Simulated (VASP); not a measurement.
# CsH (Pm-3m) in VASP: further runs

One crystal, CsH, is run at these levels: PBE; tasks: single point.

All numbers are computed with VASP 6.6.1; they aren't measurements. Logs are shortened: lines on timing, memory, paths and dates and some standing lists are left out, and cuts for length are marked.

### Step 1. Starting point

It takes space group Pm-3m (No. 221, cubic). Conventional cell: a = 3.818 Å, b = 3.818 Å, c = 3.818 Å, α = 90.00°, β = 90.00°, γ = 90.00°. Cs (site symmetry m-3m) has 8 H at 3.31 Å as nearest neighbours. H (site symmetry m-3m) has 8 Cs at 3.31 Å as nearest neighbours.

The cell comes from a database or a generator and needn't be the stable form of this composition.

### Step 2. Single point, PBE

INCAR

```
PREC = Accurate
ENCUT = 450
EDIFF = 1E-6
ISMEAR = 1
SIGMA = 0.1
LREAL = False
LASPH = True
NELM = 100
ALGO = Normal
ISIF = 2
LWAVE = False
LCHARG = False
GGA = PE
ADDGRID = False
```

KPOINTS

```
regular mesh
0
Gamma
  15 15 15
```

POSCAR

```
CsH
1.0
    3.8184085400      0.0000000000      0.0000000000
    0.0000000000      3.8184085400      0.0000000000
    0.0000000000      0.0000000000      3.8184085400
Cs H
1 1
Direct
    0.0000000000      0.0000000000      0.0000000000
    0.5000000000      0.5000000000      0.5000000000
```

Potentials or basis: VASP PAW PBE potentials, release 64 (Cs_sv, H).

Started as:

```
$ cat potpaw_PBE.64/Cs_sv/POTCAR potpaw_PBE.64/H/POTCAR > POTCAR
$ mpirun -np 1 vasp_std > vasp.out
```

OUTCAR:

```text
PREC = Accurate
   ENCUT = 450
   EDIFF = 1E-6
   ISMEAR = 1
   LREAL = False
   LASPH = True
   NELM = 100
   ISIF = 2
   GGA = PE

 Found    120 irreducible k-points:

 Following reciprocal coordinates:
            Coordinates               Weight
  0.000000  0.000000  0.000000      1.000000
  0.066667  0.000000  0.000000      6.000000
  0.133333  0.000000  0.000000      6.000000
  0.200000  0.000000  0.000000      6.000000
  0.266667  0.000000  0.000000      6.000000
  0.333333  0.000000  0.000000      6.000000
   k-points           NKPTS =    120   k-points in BZ     NKDIM =    120   number of bands    NBANDS=      9
   number of dos      NEDOS =    301   number of ions     NIONS =      2
   total plane-waves  NPLWV =  21952
   dimension x,y,z NGX =    28 NGY =   28 NGZ =   28
   dimension x,y,z NGXF=    56 NGYF=   56 NGZF=   56
   ions per type =               1   1
   NGX,Y,Z   is equivalent  to a cutoff of  12.19, 12.19, 12.19 a.u.
   NGXF,Y,Z  is equivalent  to a cutoff of  24.38, 24.38, 24.38 a.u.
 SYSTEM =  unknown system
   PREC   = accura    normal or accurate (medium, high low for compatibility)
   ISTART =      0    job   : 0-new  1-cont  2-samecut
   ICHARG =      2    charge: 1-file 2-atom 10-const
   ISPIN  =      1    spin polarized calculation?
   LNONCOLLINEAR =      F non collinear calculations
   LSORBIT =      F    spin-orbit coupling
   LASPH  =      T    aspherical Exc in radial PAW
   ENCUT  =  450.0 eV  33.07 Ry    5.75 a.u.   6.60  6.60  6.60*2*pi/ulx,y,z
   NELM   =    100;   NELMIN=  2; NELMDL= -5     # of ELM steps
   EDIFF  = 0.1E-05   stopping-criterion for ELM
   LREAL  =      F    real-space projection
   EDIFFG = 0.1E-04   stopping-criterion for IOM
   NSW    =      0    number of steps for IOM
   IBRION =     -1    ionic relax: 0-MD 1-quasi-New 2-CG
   NFREE  =      0    steps in history (QN), initial steepest desc. (CG)
   ISIF   =      2    stress and relaxation
   ISYM   =      2    0-nonsym 1-usesym 2-fastsym
   POTIM  = 0.5000    time-step for ionic-motion
   TEBEG  =    0.0;   TEEND  =   0.0 temperature during run
   PSTRESS=    0.0 pullay stress
   NELECT =      10.0000    total number of electrons
   NUPDOWN=      -1.0000    fix difference up-down
   EMIN   =  10.00;   EMAX   =-10.00  energy-range for DOS
   EFERMI =   0.00;   METHOD = LEGACY
   ISMEAR =     1;   SIGMA  =   0.10  broadening in eV -4-tet -1-fermi 0-gaus
   EFERMI_NEDOS =   21; number of points for ismear=-14 and -15
   IALGO  =     38    algorithm
   IMIX   =      4    mixing-type and parameters
     AMIX     =   0.40;   BMIX     =  1.00
     AMIX_MAG =   1.60;   BMIX_MAG =  1.00
  volume/ion in A,a.u.               =      27.84       187.85
  Fermi-wavevector in a.u.,A,eV,Ry     =   0.923689  1.745519 11.608509  0.853201
  Thomas-Fermi vector in A             =   2.049353
   LORBIT       =      0    0 simple, 1 ext, 2 COOP (PROOUT), +10 PAW based schemes
   GGA     = PE    functional components
   LHFCALC =     F    Hartree Fock is set to
   AEXX    =    0.0000 exact exchange contribution
   IVDW    =     0    specifies the selected vdW correction
   LEPSILON=     F    determine dielectric tensor
   LRPA    =     F    only Hartree local field effects (RPA)
 non-spin polarized calculation
 Methfessel and Paxton  Order N= 1 SIGMA  =   0.10
  energy-cutoff  :      450.00
  volume of cell :       55.67
 maximum number of plane-waves:      1227
 NGX is ok and might be reduce to    28
   NGX = 13   NGY = 13   NGZ = 13

 number of electron      10.0000000 magnetization

 Free energy of the ion-electron system (eV)
  ---------------------------------------------------
  ext. energy  EPLUGINS =         0.00000000
  ---------------------------------------------------
  free energy    TOTEN  =        -4.44453276 eV

  energy without entropy =       -4.44455180  energy(sigma->0) =       -4.44453910

 E-fermi :   0.7188     XC(G=0):  -7.9423

 val. band max:        0.6373268083   @ k =   0.4667   0.4667   0.4667
 cond. band min:       3.3771895933   @ k =   0.4667   0.0000   0.0000
 fundamental gap:      2.7398627850
 Fermi energy:         0.7187834378

 k-point     1 :       0.0000    0.0000    0.0000
  band No.  band energies     occupation
      1     -21.1317      2.00000
      2      -7.2110      2.00000
      3      -7.2110      2.00000
      4      -7.2110      2.00000
      5      -1.2741      2.00000
      6       4.0519      0.00000
      7       4.0519      0.00000
      8       7.8483      0.00000
      9      10.0912      0.00000

 k-point     2 :       0.0667    0.0000    0.0000
  band No.  band energies     occupation
      1     -21.1252      2.00000
      2      -7.2919      2.00000
      3      -7.2045      2.00000
      4      -7.2045      2.00000
      5      -1.2031      2.00000
      6       4.0789      0.00000
      7       4.1517      0.00000
      8       7.7055      0.00000
      9       9.6497      0.00000

 k-point     3 :       0.1333    0.0000    0.0000
  band No.  band energies     occupation
      1     -21.1068      2.00000
      2      -7.5097      2.00000
      3      -7.1862      2.00000
      4      -7.1862      2.00000
      5      -1.0086      2.00000
      6       4.1576      0.00000
      7       4.3907      0.00000
      8       7.4272      0.00000
      9       8.9518      0.00000

 k-point     4 :       0.2000    0.0000    0.0000
  band No.  band energies     occupation
      1     -21.0793      2.00000
      2      -7.8058      2.00000
      3      -7.1590      2.00000
      4      -7.1590      2.00000
      5      -0.7299      2.00000
      6       4.2808      0.00000
      7       4.5575      0.00000
      8       7.3628      0.00000
      9       8.2879      0.00000

 k-point     5 :       0.2667    0.0000    0.0000
  band No.  band energies     occupation
      1     -21.0474      2.00000
      2      -8.1171      2.00000
      3      -7.1273      2.00000
      4      -7.1273      2.00000
      5      -0.4059      2.00000
      6       4.4116      0.00000
      7       4.4347      0.00000
      8       7.7181      0.00000
      9       7.7182      0.00000

 k-point     6 :       0.3333    0.0000    0.0000
  band No.  band energies     occupation
      1     -21.0163      2.00000
      2      -8.3923      2.00000
      3      -7.0966      2.00000
      4      -7.0966      2.00000
      5      -0.0710      2.00000
      6       4.0319      0.00000
      7       4.5976      0.00000
      8       7.2705      0.00000
      9       7.2705      0.00000

 [... further k-points ...]

------------------------ aborting loop because EDIFF is reached ----------------------------------------

  FORCE on cell =-STRESS in cart. coord.  units (eV):
  Direction    XX          YY          ZZ          XY          YZ          ZX
  --------------------------------------------------------------------------------------
  -------------------------------------------------------------------------------------
  Total        0.1260769      0.1260769      0.1260769     -0.0000000      0.0000000     -0.0000000
  in kB        3.6282650      3.6282650      3.6282650     -0.0000000      0.0000000     -0.0000000
  external PRESSURE =       3.6282650 kB  Pullay stress =       0.0000000 kB

 VOLUME and BASIS-vectors are now :
 -----------------------------------------------------------------------------
  energy-cutoff  :      450.00
  volume of cell :       55.67
      direct lattice vectors                 reciprocal lattice vectors
     3.818408540  0.000000000  0.000000000     0.261889211  0.000000000  0.000000000
     0.000000000  3.818408540  0.000000000     0.000000000  0.261889211  0.000000000
     0.000000000  0.000000000  3.818408540     0.000000000  0.000000000  0.261889211

 POSITION                                       TOTAL-FORCE (eV/Angst)
 -----------------------------------------------------------------------------------
      0.00000      0.00000      0.00000         0.000000      0.000000      0.000000
      1.90920      1.90920      1.90920         0.000000      0.000000      0.000000
 -----------------------------------------------------------------------------------
    total drift:                               -0.000000      0.000000      0.000000

  FREE ENERGIE OF THE ION-ELECTRON SYSTEM (eV)
  ---------------------------------------------------
  free  energy   TOTEN  =        -4.4445327556 eV

  energy  without entropy=       -4.4445518023  energy(sigma->0) =       -4.44453910
```

It took 29 s on 1 thread of Intel Xeon Platinum 8259CL at 2.50GHz (Skylake/Cascade Lake), shared host; peak memory 0.19 GiB.

These settings aren't checked as converged: the numbers below hold their error.

What came out:

| Quantity | Value |
| --- | --- |
| Free energy | -4.4445 eV |
| Pressure | 0.4 GPa |
| Band gap on the k mesh | 2.74 eV, indirect (least direct gap 2.83 eV) |

Caveat: spin-orbit coupling is left out, which moves the levels of the heavy elements; an odd mesh through Γ misses points on the zone boundary, where band edges often lie.

### Step 3. Single point, PBE

Changes to INCAR since step 2:

```diff
@@ -1,5 +1,5 @@
 PREC = Accurate
-ENCUT = 450
+ENCUT = 550
 EDIFF = 1E-6
-ISMEAR = 1
+ISMEAR = -1
 SIGMA = 0.1
```

KPOINTS is that of step 2.

POSCAR is that of step 2.

Potentials or basis: VASP PAW PBE potentials, release 64 (Cs_sv, H).

Started as:

```
$ cat potpaw_PBE.64/Cs_sv/POTCAR potpaw_PBE.64/H/POTCAR > POTCAR
$ mpirun -np 1 vasp_std > vasp.out
```

Wall time 39 s (1 thread of Intel Xeon Platinum 8259CL at 2.50GHz (Skylake/Cascade Lake), shared host); peak memory 0.21 GiB.

These settings aren't checked as converged: the numbers below hold their error.

Results:

| Item | Value |
| --- | --- |
| Free energy | -4.4451 eV |
| Pressure | 0.4 GPa |
| Band gap on the k mesh | 2.74 eV, indirect (least direct gap 2.83 eV) |

Caveat: spin-orbit coupling is left out, which moves the levels of the heavy elements; an odd mesh through Γ misses points on the zone boundary, where band edges often lie.

### Step 4. Single point, PBE

Changes to INCAR since step 3:

```diff
@@ -1,2 +1,2 @@
-PREC = Accurate
+PREC = Low
 ENCUT = 550
```

KPOINTS is that of step 3.

POSCAR is that of step 3.

Potentials or basis: VASP PAW PBE potentials, release 64 (Cs_sv, H).

Started as:

```
$ cat potpaw_PBE.64/Cs_sv/POTCAR potpaw_PBE.64/H/POTCAR > POTCAR
$ mpirun -np 1 vasp_std > vasp.out
```

OUTCAR:

```text
PREC = Low
   ENCUT = 550
   EDIFF = 1E-6
   ISMEAR = -1
   LREAL = False
   LASPH = True
   NELM = 100
   ISIF = 2
   GGA = PE

 Found    120 irreducible k-points:

 Following reciprocal coordinates:
            Coordinates               Weight
  0.000000  0.000000  0.000000      1.000000
  0.066667  0.000000  0.000000      6.000000
  0.133333  0.000000  0.000000      6.000000
  0.200000  0.000000  0.000000      6.000000
  0.266667  0.000000  0.000000      6.000000
  0.333333  0.000000  0.000000      6.000000
   k-points           NKPTS =    120   k-points in BZ     NKDIM =    120   number of bands    NBANDS=      9
   number of dos      NEDOS =    301   number of ions     NIONS =      2
   total plane-waves  NPLWV =  13824
   dimension x,y,z NGX =    24 NGY =   24 NGZ =   24
   dimension x,y,z NGXF=    24 NGYF=   24 NGZF=   24
   ions per type =               1   1
   NGX,Y,Z   is equivalent  to a cutoff of  10.45, 10.45, 10.45 a.u.
   NGXF,Y,Z  is equivalent  to a cutoff of  10.45, 10.45, 10.45 a.u.
 SYSTEM =  unknown system
   PREC   = low       normal or accurate (medium, high low for compatibility)
   ISTART =      0    job   : 0-new  1-cont  2-samecut
   ICHARG =      2    charge: 1-file 2-atom 10-const
   ISPIN  =      1    spin polarized calculation?
   LNONCOLLINEAR =      F non collinear calculations
[... 64 lines left out ...]
      2      -7.2114      2.00000
      3      -7.2114      2.00000
      4      -7.2114      2.00000
      5      -1.2741      2.00000
      6       4.0528      0.00000
      7       4.0528      0.00000
      8       7.8475      0.00000
      9      10.0908      0.00000
[... 49 lines left out ...]
 k-point     6 :       0.3333    0.0000    0.0000
  band No.  band energies     occupation
      1     -21.0175      2.00000
      2      -8.3925      2.00000
      3      -7.0970      2.00000
      4      -7.0970      2.00000
      5      -0.0715      2.00000
      6       4.0324      0.00000
      7       4.5986      0.00000
      8       7.2704      0.00000
      9       7.2704      0.00000

 [... further k-points ...]

------------------------ aborting loop because EDIFF is reached ----------------------------------------

  FORCE on cell =-STRESS in cart. coord.  units (eV):
  Direction    XX          YY          ZZ          XY          YZ          ZX
  --------------------------------------------------------------------------------------
  -------------------------------------------------------------------------------------
  Total        0.1579114      0.1579114      0.1579114     -0.0000000      0.0000000      0.0000000
  in kB        4.5444042      4.5444042      4.5444042     -0.0000000      0.0000000      0.0000000
  external PRESSURE =       4.5444042 kB  Pullay stress =       0.0000000 kB

 VOLUME and BASIS-vectors are now :
 -----------------------------------------------------------------------------
  energy-cutoff  :      550.00
  volume of cell :       55.67
      direct lattice vectors                 reciprocal lattice vectors
     3.818408540  0.000000000  0.000000000     0.261889211  0.000000000  0.000000000
     0.000000000  3.818408540  0.000000000     0.000000000  0.261889211  0.000000000
     0.000000000  0.000000000  3.818408540     0.000000000  0.000000000  0.261889211

 POSITION                                       TOTAL-FORCE (eV/Angst)
 -----------------------------------------------------------------------------------
      0.00000      0.00000      0.00000         0.000000      0.000000      0.000000
      1.90920      1.90920      1.90920         0.000000      0.000000      0.000000
 -----------------------------------------------------------------------------------
    total drift:                                0.000000      0.000000     -0.000000

  FREE ENERGIE OF THE ION-ELECTRON SYSTEM (eV)
  ---------------------------------------------------
  free  energy   TOTEN  =        -4.4450887968 eV

  energy  without entropy=       -4.4450887286  energy(sigma->0) =       -4.44508876
```

Wall time 17 s (1 thread of Intel Xeon Platinum 8259CL at 2.50GHz (Skylake/Cascade Lake), shared host); peak memory 0.17 GiB.

These settings aren't checked as converged: the numbers below hold their error.

Results:

* Free energy: -4.4451 eV
* Pressure: 0.5 GPa
* Band gap on the k mesh: 2.74 eV, indirect (least direct gap 2.83 eV)

Caveat: spin-orbit coupling is left out, which moves the levels of the heavy elements; an odd mesh through Γ misses points on the zone boundary, where band edges often lie.
